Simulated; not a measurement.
# Ca₅P₃O₁₂F: Electric field gradients

The cell is a computed structure from the Materials Project (it need not be an observed phase).

```
CELL_PARAMETERS angstrom
9.47533 0.00000 0.00000
-4.73767 8.20588 0.00000
0.00000 0.00000 6.93965
ATOMIC_POSITIONS crystal
Ca 0.33333 0.66667 0.00014
Ca 0.66667 0.33333 0.50014
Ca 0.66667 0.33333 0.99984
Ca 0.33333 0.66667 0.49984
Ca 0.24335 0.24750 0.25039
Ca 0.75250 0.99585 0.25039
Ca 0.00415 0.75665 0.25039
Ca 0.75665 0.75250 0.75039
Ca 0.24750 0.00415 0.75039
Ca 0.99585 0.24335 0.75039
P 0.39779 0.02837 0.25017
P 0.97163 0.36942 0.25017
P 0.63058 0.60221 0.25017
P 0.60221 0.97163 0.75017
P 0.02837 0.63058 0.75017
P 0.36942 0.39779 0.75017
O 0.32669 0.84137 0.25004
O 0.15863 0.48533 0.25004
O 0.51467 0.67331 0.25004
O 0.67331 0.15863 0.75004
O 0.84137 0.51467 0.75004
O 0.48533 0.32669 0.75004
O 0.34007 0.08327 0.07028
O 0.91673 0.25680 0.07028
O 0.74320 0.65993 0.07028
O 0.65993 0.91673 0.57028
O 0.08327 0.74320 0.57028
O 0.25680 0.34007 0.57028
O 0.65928 0.91647 0.93024
O 0.08353 0.74281 0.93024
O 0.25719 0.34072 0.93024
O 0.34072 0.08353 0.43024
O 0.91647 0.25719 0.43024
O 0.74281 0.65928 0.43024
O 0.58780 0.12106 0.24986
O 0.87894 0.46674 0.24986
O 0.53326 0.41220 0.24986
O 0.41220 0.87894 0.74986
O 0.12106 0.53326 0.74986
O 0.46674 0.58780 0.74986
F 0.00000 0.00000 0.26708
F 0.00000 0.00000 0.76708
```

Atom numbers follow the list; atoms alike are taken as one site, whose name carries the number of the first.

Computed with an electronic-structure code: DFT, PBE, plane waves and PAW, scalar-relativistic, 420 eV cutoff, Γ-centred 3×3×3 k-points, Fermi–Dirac smearing 0.02 eV.

Conventions: |V_zz| ≥ |V_yy| ≥ |V_xx|, η = (V_xx − V_yy)/V_zz, C_Q = eQV_zz/h. Directions are in the Cartesian axes of the cell vectors above, for the atom listed; none is given where the gradient is under 0.02 or η is above 0.95.

```csv
site,first atom,first shell,V_zz (10²¹ V/m²),η,"direction of V_zz (x, y, z)"
Ca1,1,9 O at 2.42–2.84 Å,-2.30,0.00,0.00 0.00 1.00
Ca3,3,9 O at 2.42–2.85 Å,-2.33,0.00,0.00 0.00 1.00
Ca5,5,"1 F at 2.33 Å, 6 O at 2.37–2.74 Å",1.93,0.94,0.90 -0.45 0.01
P,11,4 O at 1.55–1.56 Å,0.30,0.55,0.97 0.24 0.03
O17,17,1 P at 1.55 Å; also 3 Ca at 2.42–2.74 Å,8.17,0.11,-0.14 0.99 0.00
O23,23,1 P at 1.55 Å; also 3 Ca at 2.37–2.85 Å,7.93,0.13,0.52 -0.30 0.80
O29,29,1 P at 1.55 Å; also 3 Ca at 2.37–2.84 Å,7.96,0.11,0.52 -0.31 0.80
O35,35,1 P at 1.56 Å; also 3 Ca at 2.39–2.47 Å,7.83,0.10,0.84 0.54 0.00
F,41,3 Ca at 2.33 Å,-2.43,0.00,0.00 0.00 1.00
```

An axis of threefold or higher order runs through Ca1, Ca3 and F, so V_zz lies along it and η is zero. At O17, O23, O29 and O35 V_zz points along its bond to P (within 4°) in each case.

Where η is near 1 the sign of V_zz means little.

The run took 2.6 min of wall time (2.6 min of CPU time) and 1.1 GiB at its peak, on 1 thread of Arm Neoverse V1 (aarch64; 8 cores open to the job, memory cap 2.5 GiB, no GPU), a shared host with a load of 0.5 a core.
